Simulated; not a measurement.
## Nb3Si under changes of volume

One of the cells (18.788 Å³/atom); the others are scaled copies at fixed shape and fractional positions:

```
CELL_PARAMETERS angstrom
4.22000 0.00000 0.00000
0.00000 4.22000 0.00000
0.00000 0.00000 4.22000
ATOMIC_POSITIONS crystal
Nb 0.50000 0.50000 0.00000
Nb 0.50000 0.00000 0.50000
Nb 0.00000 0.50000 0.50000
Si 0.00000 0.00000 0.00000
```

| Property | Result |
| --- | --- |
| Program | unnamed code |
| Functional | PBE |
| Potentials or basis | built-in PAW |
| Cutoff | 420 eV (not typed: the program's choice for these potentials) |
| k mesh | 6 × 6 × 6 |
| Occupations | fermi-dirac, width 0.05 eV |
| Spin | no spin polarisation |

```tsv
volume (Å³/atom)	energy over the lowest point (meV/atom)	pressure (GPa)
17.661	0.00	-7.5
18.036	21.20	-10.4
18.412	48.94	-13.1
18.788	82.50	-15.4
19.164	121.27	-17.5
19.539	164.65	-19.3
19.915	?	?
```

Task: What does the run at 19.915 Å³/atom give?

Result: Energy over the lowest point 212.14 meV/atom; pressure -21.0 GPa.

Worked out: A Birch-Murnaghan fit of order 3 (a polynomial in V^(-2/3)) to the other rows has no minimum within the range. 

Energies are extrapolated to zero smearing.

Timing: 7 timed runs behind this (PBE single point; inputs of 4 atoms) took 1.1 to 1.3 s of wall time each (median 1.2 s), on 2 threads of Intel Xeon at 2.7 GHz. Launch command: `dft run input.yaml --threads 2 --pin off --max-ram 5120MiB --backend cpu --events-out ev --progress --plain --runs-dir out`. The hosts were shared with other jobs. The program was a development build.
